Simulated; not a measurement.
SrCu2As2:

```
Sr As Cu
1.0
    -2.09277    2.09277    5.41093
     2.09277   -2.09277    5.41093
     2.09277    2.09277   -5.41093
Sr As Cu
1 2 2
Cartesian
  0.0000 0.0000 0.0000
  0.0000 0.0000 4.0070
  0.0000 0.0000 6.8149
  0.0000 2.0928 2.7055
  2.0928 0.0000 2.7055
```

The cell is a database's computed one.

```yaml
Program: an electronic-structure code
Task: relaxation of cell and atoms
Functional: PBE
Potentials_or_basis: built-in PAW
Cutoff: "420 eV (not typed: the program's choice for these potentials)"
k_mesh: 7 × 7 × 7
Occupations: fermi-dirac, width 0.05 eV
Spin: no spin polarisation
```

At the start: volume 18.96 Å³/atom.

Task: Where does the relaxation end?

Result: It ends after 6 steps and the volume is 19.48 Å³/atom (+2.7 %); space group I4/mmm (No. 139, to 0.05 Å).

The path:
```tsv
step	energy change (eV)	largest force (eV/Å)	volume (Å³)
1	0.0000	0.1430	94.79
2	-0.0170	0.0938	97.06
3	-0.0199	0.0006	97.41
4	-0.0203	0.0162	97.41
5	-0.0204	0.0065	97.39
6	-0.0211	0.0063	97.39
```

Final structure:
```
Sr As Cu
1.0
    -2.09002    2.09002    5.57384
     2.09002   -2.09002    5.57384
     2.09002    2.09002   -5.57384
Sr As Cu
1 2 2
Direct
  0.00000 0.00000 0.00000
  0.37030 0.37030 0.00000
  0.62970 0.62970 0.00000
  0.75000 0.25000 0.50000
  0.25000 0.75000 0.50000
```

Caveat: the plane-wave basis is chosen anew once the cell has moved, so the energies of steps on either side of that aren't comparable.

Time and hardware: the PBE cell relaxation behind this (5 atoms in its input) needed 42 s of wall time on 2 threads of Arm Neoverse V1, with a peak memory of 0.49 GiB. Launch command: `dft run input.yaml --threads 2 --pin off --max-ram 5632MiB --backend cpu --events-out ev --progress --plain --runs-dir out`. The host was shared with other jobs. The program was a development build.
